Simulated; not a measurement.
Here is a calculation.

File input.yaml:

```yaml
crystal:
  lattice:
    - [5.1487, 0.0, 0.0]
    - [0.0, 5.2023, 0.0]
    - [-0.8477618041, 0.0, 5.2551587544]
  atoms:
    - { symbol: Zr, position: [0.2762, 0.4603, 0.709] }
    - { symbol: Zr, position: [0.7238, 0.9603, 0.791] }
    - { symbol: Zr, position: [0.7238, 0.5397, 0.291] }
    - { symbol: Zr, position: [0.2762, 0.0397, 0.209] }
    - { symbol: O, position: [0.0694, 0.1685, 0.8463] }
    - { symbol: O, position: [0.9306, 0.6685, 0.6537] }
    - { symbol: O, position: [0.9306, 0.8315, 0.1537] }
    - { symbol: O, position: [0.0694, 0.3315, 0.3463] }
    - { symbol: O, position: [0.449, 0.7441, 0.9792] }
    - { symbol: O, position: [0.551, 0.2441, 0.5208] }
    - { symbol: O, position: [0.551, 0.2559, 0.0208] }
    - { symbol: O, position: [0.449, 0.7559, 0.4792] }
hamiltonian:
  xc: pbesol
  pseudopotentials: { kind: paw }
  dispersion: d3bj
kpoints:
  mp_grid: { grid: [5, 5, 5] }
scf:
  occupations: { method: fermi_dirac, width: 0.05 }
output:
  forces: true
  stress: true
relax:
  f_tol: 0.01
  max_steps: 40
  cell: { stress_tol: 0.05 }
```

Potentials or basis: built-in PAW.

Command:

```console
$ dft run input.yaml --threads 4 --pin off --max-ram 11264MiB --backend cpu --events-out ev --progress --plain --runs-dir out
```

(1) Estimate the relaxed volume.

(2) Estimate the space group after relaxing (to 0.05 Å).

(3) What does it give for the band gap on the k mesh?

Results:

(1) 11.38 Å³/atom.

(2) P2_1/c (No. 14).

(3) 3.73 eV.

Caveat: odd divisions of the mesh miss points on the zone boundary, where band edges often lie, so the gap on the mesh can be too wide; the plane-wave basis is chosen anew once the cell has moved, so the energies of steps on either side of that aren't comparable; the pressure holds a Pulay correction of +0.7 GPa for the finite cutoff; the PAW data sets come from PBE, with cores solved anew for the run's functional, which leaves a small shift of forces and pressure.

Time and hardware: the PBEsol+D3(BJ) cell relaxation behind this (12 atoms in its input) took 2.4 min of wall time on 4 threads of Intel Xeon at 2.5 GHz (Skylake/Cascade Lake), with a peak memory of 0.71 GiB. The host was shared with other jobs. The program was a development build.
